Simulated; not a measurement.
Crystal: TiS2.

```
CELL_PARAMETERS angstrom
3.41200 0.00000 0.00000
-1.70600 2.95488 0.00000
0.00000 0.00000 5.69500
ATOMIC_POSITIONS crystal
Ti 0.00000 0.00000 0.00000
S 0.66667 0.33333 0.75000
S 0.33333 0.66667 0.25000
```

Base run:

| Quantity | Value |
| --- | --- |
| Program | unnamed code |
| Functional | PBEsol |
| Potentials or basis | all-electron LAPW, scalar-relativistic |
| Cutoff | 230 eV (chosen from the basis error) |
| Basis error allowed | 0.002 eV/atom |
| k mesh | 9 × 9 × 5 |
| Occupations | fermi-dirac, width 0.05 eV |
| Spin | no spin polarisation |
| Hubbard terms | Ti d U = 6 eV |

Its results: band gap on the k mesh 0.99 eV, indirect (least direct gap 1.39 eV); pressure 3.2 GPa; largest force 0.017 eV/Å.

After a change of settings the same cell gave: band gap on the k mesh 0.09 eV, indirect (least direct gap 0.58 eV); pressure -1.7 GPa; largest force 0.231 eV/Å. Which change was it?
A. hubbard terms from Ti d U = 6 eV to Ti d U = 4 eV
B. hubbard terms from Ti d U = 6 eV to none
C. hubbard terms from Ti d U = 6 eV to Ti d U = 2 eV

C.

Caveats: U is the effective U less J, on atomic orbitals that reach past the spheres; an odd mesh through Γ misses points on the zone boundary, where band edges often lie; the density of states is complete only up to the lowest level of the last band computed.

Run times: 5 timed runs behind this (inputs of 3 atoms) took 8.3 to 12 s of wall time each (median 12 s), on 2 threads of Arm Neoverse V1. Launch command: `dft run input.yaml --threads 2 --pin off --max-ram 8192MiB --backend cpu --events-out ev --progress --plain --runs-dir out`. The hosts were shared, so the times are rough. The program was a development build.
